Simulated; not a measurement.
# YbSi2 (P6/mmm): a series of runs

Runs on YbSi2. Level: PBEsol. Tasks: single point.

All numbers are computed with an electronic-structure code; they aren't measurements. Logs are shortened: lines on timing, memory, paths and dates and some standing lists are left out, and cuts for length are marked.

## Step 1: The structure

It takes space group P6/mmm (No. 191, hexagonal). Conventional cell: a = 3.771 Å, b = 3.771 Å, c = 4.098 Å, α = 90.00°, β = 90.00°, γ = 120.00°. Around Yb (site symmetry 6/mmm) lie 12 Si at 2.99 Å. Around Si (site symmetry -6m2) lie 3 Si at 2.18 Å.

## Step 2: Single point, PBEsol

The input, input.yaml:

```yaml
crystal:
  lattice:
    - [3.771, 0.0, 0.0]
    - [-1.8855, 3.2657817977, 0.0]
    - [0.0, 0.0, 4.098]
  atoms:
    - { symbol: Yb, position: [0.0, 0.0, 0.0] }
    - { symbol: Si, position: [0.6666666667, 0.3333333333, 0.5] }
    - { symbol: Si, position: [0.3333333333, 0.6666666667, 0.5] }
hamiltonian:
  xc: pbesol
  pseudopotentials: { kind: paw }
kpoints:
  mp_grid: { grid: [8, 8, 7] }
scf:
  occupations: { method: fermi_dirac, width: 0.05 }
output:
  forces: true
  stress: true
  eigenvalues: true
```

Potentials or basis: built-in PAW.

Launch:

```bash
dft run input.yaml --threads 2 --pin off --max-ram 5632MiB --backend cpu --events-out ev --progress --plain --runs-dir out
```

Standard output:

```text
Warning: RAYON_NUM_THREADS=2 ignored (pool sized by the plan → 2); use --threads N
Engine: dft, x86_64-unknown-linux-gnu
Pseudopotentials: kind: paw
Pseudopotential: Yb, paw, valence charge 24, recommended cutoff 420 eV (normal), Yb.paw
Pseudopotential: Si, paw, valence charge 4, recommended cutoff 420 eV (normal), Si.paw
Functional definition: PBEsol
  exchange = pbesol_x
  correlation = pbesol_c
Crystal: 3 atoms, lattice volume = 50.468 Å³
Basis set: ecut = 420 eV, 985 PW (Γ), exchange–correlation on 54×54×60 points (8 copies of the dense FFT grid, shifted against one another)
Bands: 20, of which v1, the nominal top of the filled ones, is band 16 counted from 1 (15 counted from 0)
Symmetry: 24 space group operations
Space group: P6/mmm (ITA 191), of the structure as read, at distance tolerance 3.7e-5 Å
k-points: 40 of 448
Non-local potential: Yb, projectors of the file, l = 0: 3, l = 1: 2, l = 2: 2, l = 3: 3
Non-local potential: Si, projectors of the file, l = 0: 2, l = 1: 2, l = 2: 2
PAW form: soft (Blöchl's): semilocal exchange-correlation on the pseudo side does not see the compensation charge
PAW frozen core: Yb, regenerated for the run's functional, and the local potential with it (the file was generated under x = pbe(κ = 0.804, μ = 0.2195149727645171), c = pbe(β = 0.06672455060314922))
PAW frozen core: Si, regenerated for the run's functional, and the local potential with it (the file was generated under x = pbe(κ = 0.804, μ = 0.2195149727645171), c = pbe(β = 0.06672455060314922))
PAW one-centre angular grid: Yb, 590 points (default); XC on 64 Gauss nodes
PAW one-centre angular grid: Si, 110 points (default); XC on 64 Gauss nodes
Initial density: superposition of atomic densities (neutral atoms: chi_scale 0, normalization atom), corrected by the library's trained network
Initial wavefunctions: pseudopotential atomic-orbital guess
Functional: x = pbesol(κ = 0.804, μ = 0.12345679012345678), c = pbesol(β = 0.046)
SCF iter   1: F=—  HF=-14920.844713 eV  |F-HF|=—  |Δ(HF+E_count)|=         —  Δρ=3.85e-3  dr2=2.05e-2  ethr=1.77e-3  ⟨swp⟩=6.8  Hψ=4549  notcnv=0
preconditioner: auto → Kerker (q_TF=auto, 2.529 Å⁻¹)  [metal: Δε(μ)=0.030 eV  Ē_g=9.607 eV  σ=0.050 eV  W_gap=0.15  n_scr=20 (ndim 8)  ℏωp=28.6 eV  f_vac=0.000  D(μ)=1.13/eV (n_scr^D=8)]
SCF iter   2: F=—  HF=-14920.841530 eV  |F-HF|=—  |Δ(HF+E_count)|=   3.18e-3  Δρ=2.10e-3  dr2=5.89e-3  ethr=6.40e-5  ⟨swp⟩=2.0  Hψ=1645  notcnv=0
SCF iter   3: F=—  HF=-14920.839947 eV  |F-HF|=—  |Δ(HF+E_count)|=   1.58e-3  Δρ=1.12e-3  dr2=1.10e-3  ethr=1.84e-5  ⟨swp⟩=2.0  Hψ=1298  notcnv=0
SCF iter   4: F=—  HF=-14920.839782 eV  |F-HF|=—  |Δ(HF+E_count)|=   1.64e-4  Δρ=4.07e-4  dr2=1.45e-4  ethr=3.44e-6  ⟨swp⟩=1.2  Hψ=807  notcnv=0
SCF iter   5: F=—  HF=-14920.839755 eV  |F-HF|=—  |Δ(HF+E_count)|=   2.73e-5  Δρ=7.19e-5  dr2=3.47e-6  ethr=4.54e-7  ⟨swp⟩=2.0  Hψ=1280  notcnv=0
SCF iter   6: F=—  HF=-14920.839760 eV  |F-HF|=—  |Δ(HF+E_count)|=   4.82e-6  Δρ=6.77e-5  dr2=3.43e-6  ethr=1.08e-8  ⟨swp⟩=2.1  Hψ=1457  notcnv=0
SCF iter   7: F=—  HF=-14920.839759 eV  |F-HF|=—  |Δ(HF+E_count)|=   3.57e-7  Δρ=2.98e-5  dr2=6.82e-7  ethr=1.07e-8  ⟨swp⟩=1.0  Hψ=800  notcnv=0
SCF iter   8: F=-14920.839759 eV  HF=-14920.839759 eV  |F-HF|=4.17e-9  |Δ(HF+E_count)|=   1.24e-7  Δρ=2.95e-6  dr2=7.68e-9  ethr=3.13e-10  ⟨swp⟩=5.2  Hψ=4305  notcnv=0
SCF 1 converged in 8 iterations: F = -14920.839759 eV  dr2 = 7.68e-9
SCF converged after 8 iterations
Free energy (F): -14920.839759 eV
Harris-Foulkes:  -14920.839759 eV  (|F-HF|=4.17e-9)
Internal energy: -14920.830575 eV  (E = F + TS)
E sigma→0 (E₀):  -14920.835167 eV
Entropy (-TS):   -0.009185 eV (-3.062 meV/atom)
Fermi energy:    13.923193 eV
--- Per-component energies (eV) ---
  E_band       = 132.744766
  E_kinetic    = 454.668174
  E_local      = -6320.692195  (includes V_loc(G=0)·N_el)
  E_nonlocal   = 591.770578
  E_hartree    = 2796.111592
  E_xc         = -280.337742
  E_vxc        = -308.102956  (∫ρ·V_xc dr)
  E_paw        = -8226.543627  (= ΣΔE_a)
  E_vpaw       = 122.876164  (= ΣTr[D̂ρ^β])
  E_aug_tail   = 0.000014  (compensation charges beyond the density's cutoff)
  E_ewald      = -3936.999685
  E_core_change = 1.192315  (= ΣΔE_core)
  E_smearing   = -0.009185  (= −TS)
  E_closure    = 0.000000  (closes the sum)
  Σ components = -14920.839759   (vs F -14920.839759, Δ=0.00e0)
--- Forces (eV/Å), atoms counted from 1 ---
  atom   1  Yb     0.00000000    -0.00000000     0.00000000
  atom   2  Si     0.00000000     0.00000000     0.00000000
  atom   3  Si     0.00000000    -0.00000000     0.00000000
  max |Σ_I F_I| component: 2.78e-17 eV/Å
--- Stress (GPa, compression-positive) ---
       18.798090      -0.000000      -0.000000
       -0.000000      18.798090      -0.000000
       -0.000000      -0.000000      -3.804636
  P = ⅓ Tr σ = 11.2638 GPa (112.638 kbar)
--- Band table (eV; the first three rows and the last of 40) ---
  k-point 0: bands = ["-37.5097", "-9.9581", "-9.6862", "-9.6862", "0.6863", "10.7254", "10.7417", "10.7417", "12.2603", "12.9762", "13.0142", "13.0142", "13.1332", "13.1332", "13.3398", "13.3671", "14.9742", "15.5485", "15.5485", "17.9499"]
  k-point 1: bands = ["-37.5093", "-9.9866", "-9.6843", "-9.6843", "0.8545", "9.6116", "10.8177", "10.8177", "12.9551", "13.0105", "13.0263", "13.0263", "13.1608", "13.1608", "13.3672", "13.7933", "14.9406", "14.9406", "15.0546", "17.8729"]
  k-point 2: bands = ["-37.5086", "-10.0494", "-9.6801", "-9.6801", "1.2749", "8.1836", "11.0028", "11.0028", "13.0710", "13.0710", "13.0854", "13.0885", "13.2500", "13.2500", "13.3673", "14.1156", "14.1156", "15.2868", "15.3371", "16.6088"]
  k-point 39: bands = ["-37.4979", "-10.0032", "-9.8894", "-9.8191", "3.9724", "4.9279", "8.2108", "10.9480", "11.1513", "13.1382", "13.1645", "13.1801", "13.1841", "13.1959", "13.2235", "13.3377", "15.4144", "16.8502", "18.6162", "19.2424"]
```

Wall time 3.7 s (2 threads of AMD EPYC (Zen 3), shared host); peak memory 0.38 GiB.

What came out:

```
Free energy            : -14920.8398 eV
Pressure               : 11.3 GPa
Band gap on the k mesh : none (metal or under the smearing width)
```

Stress tensor (GPa, compression positive):
```
18.80  0.00  0.00
 0.00 18.80  0.00
 0.00  0.00 -3.80
```

Caveat: without U or exact exchange the f levels are misplaced, which can close gaps and shift moments and volumes; the PAW data sets come from PBE, with cores solved anew for the run's functional, which leaves a small shift of forces and pressure. Spin polarisation is off, so any magnetic state and its effect on volume and gap are missing.

## Step 3: Single point, PBEsol, collinear spin, ferromagnetic start

Changes to input.yaml since step 2:

```diff
@@ -6,3 +6,3 @@
   atoms:
-    - { symbol: Yb, position: [0.0, 0.0, 0.0] }
+    - { symbol: Yb, position: [0.0, 0.0, 0.0], spin: 1.0 }
     - { symbol: Si, position: [0.6666666667, 0.3333333333, 0.5] }
@@ -12,2 +12,4 @@
   pseudopotentials: { kind: paw }
+magnetization:
+  spin_polarized: true
 kpoints:
```

Potentials or basis: built-in PAW.

Launch:

```bash
dft run input.yaml --threads 2 --pin off --max-ram 5632MiB --backend cpu --events-out ev --progress --plain --runs-dir out
```

It took 9.7 s on 2 threads of AMD EPYC (Zen 3), shared host; peak memory 0.42 GiB.

It converged, with:

| Property | Result |
| --- | --- |
| Free energy | -14920.8398 eV |
| Pressure | 11.3 GPa |
| Band gap on the k mesh | none (metal or under the smearing width) |
| Net moment | 0.00 μB per cell |
| Absolute moment | 0.00 μB per cell |

Stress tensor (GPa, compression positive):
```
18.80  0.00  0.00
 0.00 18.80  0.00
 0.00  0.00 -3.80
```

Levels at points of the mesh, in eV from the Fermi level:
Spin up:
```tsv
k point	band 14	band 15	band 16	band 17	band 18	band 19
(0.00, 0.00, 0.00)	-0.79	-0.58	-0.56	1.05	1.63	1.63
(0.00, -0.50, 0.00)	-0.70	-0.60	-0.55	0.96	2.26	2.62
```
Spin down:
```
            k point  band 13  band 14  band 15  band 16  band 17  band 18  band 19  band 20
 (0.00, 0.00, 0.00)    -0.79    -0.79    -0.58    -0.56     1.05     1.63     1.63     4.03
(0.00, -0.50, 0.00)    -0.72    -0.70    -0.60    -0.55     0.96     2.26     2.62     3.34
```

Caveat: spin-orbit coupling is left out, which moves the levels of the heavy elements; without U or exact exchange the f levels are misplaced, which can close gaps and shift moments and volumes; the PAW data sets come from PBE, with cores solved anew for the run's functional, which leaves a small shift of forces and pressure; the starting moments weren't kept. The state reached can hang on the start; a lower one may exist.

## Step 4: Single point, PBEsol, collinear spin, random start

Changes to input.yaml since step 3:

```diff
@@ -6,3 +6,3 @@
   atoms:
-    - { symbol: Yb, position: [0.0, 0.0, 0.0], spin: 1.0 }
+    - { symbol: Yb, position: [0.0, 0.0, 0.0], spin: 0.58 }
     - { symbol: Si, position: [0.6666666667, 0.3333333333, 0.5] }
```

Launch:

```bash
dft run input.yaml --threads 2 --pin off --max-ram 5632MiB --backend cpu --events-out ev --progress --plain --runs-dir out
```

It took 9.7 s on 2 threads of AMD EPYC (Zen 3), shared host; peak memory 0.42 GiB.

Results (log left out):

```yaml
Free_energy: -14920.8398 eV
Pressure: 11.3 GPa
Band_gap_on_the_k_mesh: none (metal or under the smearing width)
Net_moment: 0.00 μB per cell
Absolute_moment: 0.00 μB per cell
```

Stress tensor (GPa, compression positive):
```
18.80  0.00  0.00
 0.00 18.80  0.00
 0.00  0.00 -3.80
```

Levels at points of the mesh, in eV from the Fermi level:
Spin up:
| k point | band 13 | band 14 | band 15 | band 16 | band 17 | band 18 | band 19 | band 20 |
| --- | --- | --- | --- | --- | --- | --- | --- | --- |
| (0.00, 0.00, 0.00) | -0.79 | -0.79 | -0.58 | -0.56 | 1.05 | 1.63 | 1.63 | 4.03 |
| (0.00, -0.50, 0.00) | -0.72 | -0.70 | -0.60 | -0.55 | 0.96 | 2.26 | 2.62 | 3.34 |
Spin down:
| k point | band 13 | band 14 | band 15 | band 16 | band 17 | band 18 | band 19 | band 20 |
| --- | --- | --- | --- | --- | --- | --- | --- | --- |
| (0.00, 0.00, 0.00) | -0.79 | -0.79 | -0.58 | -0.56 | 1.05 | 1.63 | 1.63 | 4.03 |
| (0.00, -0.50, 0.00) | -0.72 | -0.70 | -0.60 | -0.55 | 0.96 | 2.26 | 2.62 | 3.34 |

Caveat: spin-orbit coupling is left out, which moves the levels of the heavy elements; without U or exact exchange the f levels are misplaced, which can close gaps and shift moments and volumes; the PAW data sets come from PBE, with cores solved anew for the run's functional, which leaves a small shift of forces and pressure; the starting moments weren't kept. The state reached can hang on the start; a lower one may exist.

[end of part 1 of 2]
